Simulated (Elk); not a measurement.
# Ru (P6_3/mmc) in Elk: tuning threads

Aim: find the choice of threads that runs Ru fastest, at PBE. This setting moves, with any that are tied to it; all else stays.

All numbers are computed with Elk 11.2.3 (patched build); they aren't measurements. Logs are shortened: lines on timing, memory, paths and dates and some standing lists are left out, and cuts for length are marked.

### Step 1. Starting point

It takes space group P6_3/mmc (No. 194, hexagonal). The conventional cell has a = 2.706 Å, b = 2.706 Å, c = 4.282 Å, α = 90.00°, β = 90.00°, γ = 120.00°. Around Ru (site symmetry -6m2) lie 12 Ru at 2.65 to 2.71 Å.

### Step 2. With threads 56

elk.in

```
tasks
  0

xctype
  20

rgkmax
  8.0

gmaxvr
  14.0

lmaxapw
  9

lmaxo
  8

nrmtscf
  1.5

nempty
  8

epspot
  1e-06

epsengy
  1e-05

maxscl
  120

stype
  3

swidth
  0.001837466

tforce
  .true.

sppath
  './'

avec
  5.11322094801 0.00000000000 0.00000000000
  -2.55661047401 4.42817923622 0.00000000000
  0.00000000000 0.00000000000 8.09161829304

atoms
  1
  'Ru.in'
  2
  0.6666666667 0.3333333333 0.7500000000   0.000 0.000 0.000
  0.3333333333 0.6666666667 0.2500000000   0.000 0.000 0.000

ngridk
  11 11 6
```

Ru.in

```
 'Ru'                                       : spsymb
 'ruthenium'                                : spname
  -44.0000                                  : spzn
   184239.3393                              : spmass
  0.301511E-06    2.3900    45.0592    600    : rminsp, rmt, rmaxsp, nrmt
  15                                        : nstsp
   1   0   1   2.00000  T                   : nsp, lsp, ksp, occsp, spcore
   2   0   1   2.00000  T
   2   1   1   2.00000  T
   2   1   2   4.00000  T
   3   0   1   2.00000  T
   3   1   1   2.00000  T
   3   1   2   4.00000  T
   3   2   2   4.00000  T
   3   2   3   6.00000  T
   4   0   1   2.00000  F
   4   1   1   2.00000  F
   4   1   2   4.00000  F
   4   2   2   4.00000  F
   4   2   3   3.00000  F
   5   0   1   1.00000  F
   1                                        : apword
    0.1500   0  F                           : apwe0, apwdm, apwve
   0                                        : nlx
   6                                        : nlorb
   0   2                                    : lorbl, lorbord
    0.1500   0  F                           : lorbe0, lorbdm, lorbve
    0.1500   1  F
   1   2                                    : lorbl, lorbord
    0.1500   0  F                           : lorbe0, lorbdm, lorbve
    0.1500   1  F
   2   2                                    : lorbl, lorbord
    0.1500   0  F                           : lorbe0, lorbdm, lorbve
    0.1500   1  F
   0   2                                    : lorbl, lorbord
    0.1500   0  F                           : lorbe0, lorbdm, lorbve
   -2.8048   0  T
   1   2                                    : lorbl, lorbord
    0.1500   0  F                           : lorbe0, lorbdm, lorbve
   -1.6670   0  T
   2   2                                    : lorbl, lorbord
    0.1500   0  F                           : lorbe0, lorbdm, lorbve
   -0.1922   0  T
```

Potentials or basis: APW+lo.

Started as:

```
$ OMP_NUM_THREADS=56 elk
```

INFO.OUT:

```text
┌─────────────────────────┐
│ Elk code version 11.2.3 │
└─────────────────────────┘

All units are atomic (Hartree, Bohr, etc.)

┌─────────────────────────────────────────────────┐
│ Ground-state run starting from atomic densities │
└─────────────────────────────────────────────────┘

Lattice vectors :
   5.113220948       0.000000000       0.000000000
  -2.556610474       4.428179236       0.000000000
   0.000000000       0.000000000       8.091618293

Reciprocal lattice vectors :
   1.228811618      0.7094547185      -0.000000000
   0.000000000       1.418909437       0.000000000
   0.000000000      -0.000000000      0.7765054010

Unit cell volume      :    183.2125158
Brillouin zone volume :    1.353893387

Muffin-tin inner radius fraction :   0.1000000000E-01

Nuclei treated as point charges

Species : 1 (Ru)
 parameters loaded from : Ru.in
 name : ruthenium
 nuclear charge    :   -44.00000000
 electronic charge :    44.00000000
 atomic mass :    184239.3393
 muffin-tin radius :    2.390000000
 number of radial points in muffin-tin :    897
 inner part over the whole radius :   0.9869862716E-02
 number on inner part of muffin-tin    :    643
 approximate nuclear radius :   0.8462081736E-04
 number of mesh points to nuclear radius :    333
 atomic positions (lattice), magnetic fields (Cartesian) :
  1 :   0.16666667  0.33333333  0.25000000    0.00000000  0.00000000  0.00000000
  2 :  -0.16666667 -0.33333333 -0.25000000    0.00000000  0.00000000  0.00000000

Total number of atoms per unit cell :    2
Total muffin-tin volume :    114.3700492
 ratio of muffin-tin to unit cell volume :   0.6242480143

Spin treatment :
 spin-unpolarised

Number of Bravais lattice symmetries :   24
Number of crystal symmetries         :   24
Crystal has inversion symmetry
Real symmetric eigensolver will be used

k-point grid :     11    11     6
k-point offset :    0.000000000       0.000000000       0.000000000
k-point set is reduced with full crystal symmetry group
Total number of k-points :       64

Muffin-tin radius times maximum |G+k| :    8.000000000
 using average radius
[... 54 lines left out ...]
Energies :
 Fermi                       :     0.32773091085291
 sum of occupied eigenvalues :     -5404.6471099229
 electron kinetic            :      9420.3318724082
 core electron kinetic       :      9169.0704975855
 Coulomb                     :     -18217.817246871
 Coulomb potential           :     -14481.394242836
 nuclear-nuclear             :     -1240.1910613307
 electron-nuclear            :     -19512.996736503
 Madelung                    :     -10977.120125453
 xc potential                :     -343.58473949530
 exchange                    :     -262.36633945420
 correlation                 :     -4.6990316904436
 electron entropic           :    -0.57485231876254E-03
 total energy                :     -9064.5513204602
[... 9 lines left out ...]
Charges :
 core                        :    56.00000000
 valence                     :    32.00000000
 interstitial                :    3.634958741
 muffin-tins (core leakage)
  species : 1 (Ru)
   atom 1                    :    42.18252063     ( -0.8880366806E-06)
   atom 2                    :    42.18252063     ( -0.8880366806E-06)
 total in muffin-tins        :    84.36504126
 total calculated charge     :    87.99939148
 total charge                :    88.00000000
 error                       :   0.6085240610E-03

┌─────────────────┐
│ Loop number : 2 │
└─────────────────┘

Energies :
 Fermi                       :     0.32867495650385
 sum of occupied eigenvalues :     -5404.6800365414
 electron kinetic            :      9420.4515109573
 core electron kinetic       :      9169.0446583127
 Coulomb                     :     -18218.036733893
 Coulomb potential           :     -14481.280513029
 nuclear-nuclear             :     -1240.1910613307
 electron-nuclear            :     -19513.561458343
 Madelung                    :     -10977.396477378
 xc potential                :     -343.85103447018
 exchange                    :     -262.38068908295
 correlation                 :     -4.6989123358170
 electron entropic           :    -0.57746171582502E-03
 total energy                :     -9064.6654018158
[... 9 lines left out ...]
Charges :
 core                        :    56.00000000
 valence                     :    32.00000000
 interstitial                :    3.626395521
 muffin-tins (core leakage)
  species : 1 (Ru)
   atom 1                    :    42.18680224     ( -0.8884903622E-06)
   atom 2                    :    42.18680224     ( -0.8884903622E-06)
 total in muffin-tins        :    84.37360448
 total calculated charge     :    87.99939099
 total charge                :    88.00000000
 error                       :   0.6090060935E-03

RMS change in Kohn-Sham potential (target) :   0.1290390946     (  0.1000000000E-05)
Absolute change in total energy (target)   :   0.1140813557     (  0.1000000000E-04)

[... 13 loops left out; their totals and residuals stand in TOTENERGY.OUT and RMSDVS.OUT ...]

┌──────────────────┐
│ Loop number : 16 │
└──────────────────┘

Energies :
 Fermi                       :     0.49298796047999
 sum of occupied eigenvalues :     -5393.3616390518
 electron kinetic            :      9430.0541289036
 core electron kinetic       :      9168.7263141803
 Coulomb                     :     -18226.054104318
 Coulomb potential           :     -14474.312006005
 nuclear-nuclear             :     -1240.1910613307
 electron-nuclear            :     -19537.177273093
 Madelung                    :     -10988.898101316
 xc potential                :     -349.10376195071
 exchange                    :     -263.02197784850
 correlation                 :     -4.6922102661887
 electron entropic           :    -0.61847043130818E-03
 total energy                :     -9063.7147819994
[... 9 lines left out ...]
Charges :
 core                        :    56.00000000
 valence                     :    32.00000000
 interstitial                :    3.185824215
 muffin-tins (core leakage)
  species : 1 (Ru)
   atom 1                    :    42.40708789     ( -0.9025897434E-06)
   atom 2                    :    42.40708789     ( -0.9025897434E-06)
 total in muffin-tins        :    84.81417579
 total calculated charge     :    87.99937352
 total charge                :    88.00000000
 error                       :   0.6264768263E-03

RMS change in Kohn-Sham potential (target) :   0.9156651612E-08 (  0.1000000000E-05)
Absolute change in total energy (target)   :   0.5064632205E-05 (  0.1000000000E-04)

Convergence targets achieved

┌──────────────────┐
│ Loop number : 17 │
└──────────────────┘

Energies :
 Fermi                       :     0.49298794663574
 sum of occupied eigenvalues :     -5393.3616400809
 electron kinetic            :      9430.0541282206
 core electron kinetic       :      9168.7263136807
 Coulomb                     :     -18226.054104250
 Coulomb potential           :     -14474.312005985
 nuclear-nuclear             :     -1240.1910613307
 electron-nuclear            :     -19537.177272999
 Madelung                    :     -10988.898101257
 xc potential                :     -349.10376231606
 exchange                    :     -263.02197784604
 correlation                 :     -4.6922102658268
 electron entropic           :    -0.61847043085140E-03
 total energy                :     -9063.7147826112
[... 9 lines left out ...]
Charges :
 core                        :    56.00000000
 valence                     :    32.00000000
 interstitial                :    3.185824207
 muffin-tins (core leakage)
  species : 1 (Ru)
   atom 1                    :    42.40708790     ( -0.9025906955E-06)
   atom 2                    :    42.40708790     ( -0.9025906955E-06)
 total in muffin-tins        :    84.81417579
 total calculated charge     :    87.99937352
 total charge                :    88.00000000
 error                       :   0.6264768241E-03

┌──────────────────────────────┐
│ Self-consistent loop stopped │
└──────────────────────────────┘

Wrote STATE.OUT

Warning : forces can be off the total's slope at a low rgkmax or by a GGA

Forces :
 species :    1 (Ru)
  atom :    1
   Hellmann-Feynman          :     0.00000000    0.00000000    0.00000000
   IBS                       :    -0.00000000   -0.00000000   -0.00000000
   total force               :     0.00000000    0.00000000    0.00000000
   total magnitude           :     0.00000000
  atom :    2
   Hellmann-Feynman          :    -0.00000000   -0.00000000   -0.00000000
   IBS                       :     0.00000000    0.00000000    0.00000000
   total force               :    -0.00000000   -0.00000000    0.00000000
   total magnitude           :     0.00000000
```

stdout:

```text
┌─────────────────────────────────┐
│ Elk code version 11.2.3 started │
└─────────────────────────────────┘

Info(readinput): the functional depends on the density's gradient
 twice the muffin-tin radial points are taken where nrmtscf is not given

┌──────────────────┐
│ Current task : 0 │
└──────────────────┘

Info(findsymcrys): atomic basis shift (lattice) :
  0.5000000000       0.000000000      0.5000000000
See GEOMETRY.OUT for new atomic positions

┌──────────────────┐
│ Elk code stopped │
└──────────────────┘
```

EQATOMS.OUT:

```text
Species :    1 (Ru)
 atom    1 is equivalent to atom(s)
   1   2
 atom    2 is equivalent to atom(s)
   1   2
```

Run time: 6.3 s. Hardware: 56 threads of Arm Neoverse N1, host not shared; peak memory 0.61 GiB.

Results:

```
Free energy                          : -246636.2438 eV
Band gap on the k mesh               : none (metal or under the smearing width)
Density of states at the Fermi level : 2.08 states/eV per cell
```

### Step 3. With threads 32

elk.in is that of step 2.

Ru.in is that of step 2.

Potentials or basis: APW+lo.

Started as:

```
$ OMP_NUM_THREADS=32 elk
```

Wall time 5.8 s (32 threads of Arm Neoverse N1, host not shared); peak memory 0.37 GiB.

The run converged. Its results:

```
Free energy                          : -246636.2438 eV
Band gap on the k mesh               : none (metal or under the smearing width)
Density of states at the Fermi level : 2.08 states/eV per cell
```

### Step 4. With threads 16

elk.in is that of step 3.

Ru.in is that of step 3.

Started as:

```
$ OMP_NUM_THREADS=16 elk
```

Run time: 7.2 s. Hardware: 16 threads of Arm Neoverse N1, host not shared; peak memory 0.23 GiB.

The run converged. Its results:

```
Free energy                          : -246636.2438 eV
Band gap on the k mesh               : none (metal or under the smearing width)
Density of states at the Fermi level : 2.08 states/eV per cell
```

### Step 5. With threads 8

elk.in is that of step 4.

Ru.in is that of step 4.

Started as:

```
$ OMP_NUM_THREADS=8 elk
```

Wall time 11 s (8 threads of Arm Neoverse N1, host not shared); peak memory 0.15 GiB.

Results (log left out):

```yaml
Free_energy: -246636.2438 eV
Band_gap_on_the_k_mesh: none (metal or under the smearing width)
Density_of_states_at_the_Fermi_level: 2.08 states/eV per cell
```

### Step 6. With threads 4

elk.in is that of step 5.

Ru.in is that of step 5.

Potentials or basis: APW+lo.

Started as:

```
$ OMP_NUM_THREADS=4 elk
```

It took 19 s on 4 threads of Arm Neoverse N1, host not shared; peak memory 0.11 GiB.

Results (log left out):

* Free energy: -246636.2438 eV
* Band gap on the k mesh: none (metal or under the smearing width)
* Density of states at the Fermi level: 2.08 states/eV per cell

### Step 7. With threads 2

elk.in is that of step 6.

Ru.in is that of step 6.

Started as:

```
$ OMP_NUM_THREADS=2 elk
```

Run time: 36 s. Hardware: 2 threads of Arm Neoverse N1, host not shared; peak memory 0.08 GiB.

It converged, with:

```
Free energy                          : -246636.2438 eV
Band gap on the k mesh               : none (metal or under the smearing width)
Density of states at the Fermi level : 2.08 states/eV per cell
```

### Step 8. With threads 1

elk.in is that of step 7.

Ru.in is that of step 7.

Started as:

```
$ OMP_NUM_THREADS=1 elk
```

Run time: 69 s. Hardware: 1 thread of Arm Neoverse N1, host not shared; peak memory 0.07 GiB.

It converged, with:

* Free energy: -246636.2438 eV
* Band gap on the k mesh: none (metal or under the smearing width)
* Density of states at the Fermi level: 2.08 states/eV per cell

### Step 9. The series at a glance

| threads | energy less the last converged row (meV/atom) | SCF cycles | wall time (s) | peak memory (GiB) |
| --- | --- | --- | --- | --- |
| 56 | 0.00 | 17 | 6.3 | 0.61 |
| 32 | 0.00 | 17 | 5.8 | 0.37 |
| 16 | 0.00 | 17 | 7.2 | 0.23 |
| 8 | 0.00 | 17 | 11 | 0.15 |
| 4 | 0.00 | 17 | 19 | 0.11 |
| 2 | 0.00 | 17 | 36 | 0.08 |
| 1 | 0.00 | 17 | 69 | 0.07 |

Fastest here: 32 (5.8 s), level within noise with 56; slowest of those that converged: 1 (69 s). These are single runs, one after another on one machine, so differences under about a fifth mean little.

Caveats: with lmaxo under 10 this program's forces and energies of distorted or low-symmetry cells aren't converged.
